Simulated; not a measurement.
SnO: the effect of functional

Crystal: SnO.

```
Sn O
1.0
     3.81370    0.00000    0.00000
     0.00000    3.81370    0.00000
     0.00000    0.00000    4.88691
Sn O
2 2
Direct
  0.50000 0.00000 0.76463
  0.00000 0.50000 0.23537
  0.00000 0.00000 0.00000
  0.50000 0.50000 0.00000
```

The cell is a database's computed one.

Alike in all runs:

* Program: an electronic-structure code
* Task: band structure
* Potentials or basis: all-electron LAPW, scalar-relativistic
* Cutoff: 318 eV (chosen from the basis error)
* Basis error allowed: 0.002 eV/atom
* k mesh: 7 × 7 × 6
* Occupations: fermi-dirac, width 0.05 eV
* Spin: no spin polarisation

| functional | gap on the mesh (eV) | pressure (GPa) | largest force (eV/Å) |
| --- | --- | --- | --- |
| PBE | ? | ? | ? |
| LDA | 0.46 | -3.3 | 0.24 |
| PBEsol | 0.36 | -0.6 | 0.07 |
| r2SCAN | 0.50 | -0.4 | 0.13 |

Task: What does the run with functional PBE give?

Result: gap on the mesh 0.37 eV; pressure 3.6 GPa; largest force 0.37 eV/Å.

Caveats: spin-orbit coupling is left out, which moves the levels of the heavy elements; the mesh misses the band edges, which the band path finds closer together.

Wall time of the runs with 4 atoms in the input: PBEsol band structure, 20 s; LDA band structure, 22 s; PBE band structure, 23 s; r2SCAN band structure, 25 s. They ran on 2 threads of Intel Xeon Platinum 8488C (Sapphire Rapids). The times give a sense of scale, and aren't a controlled comparison. The hosts were shared, so the times are rough. The program was a development build.
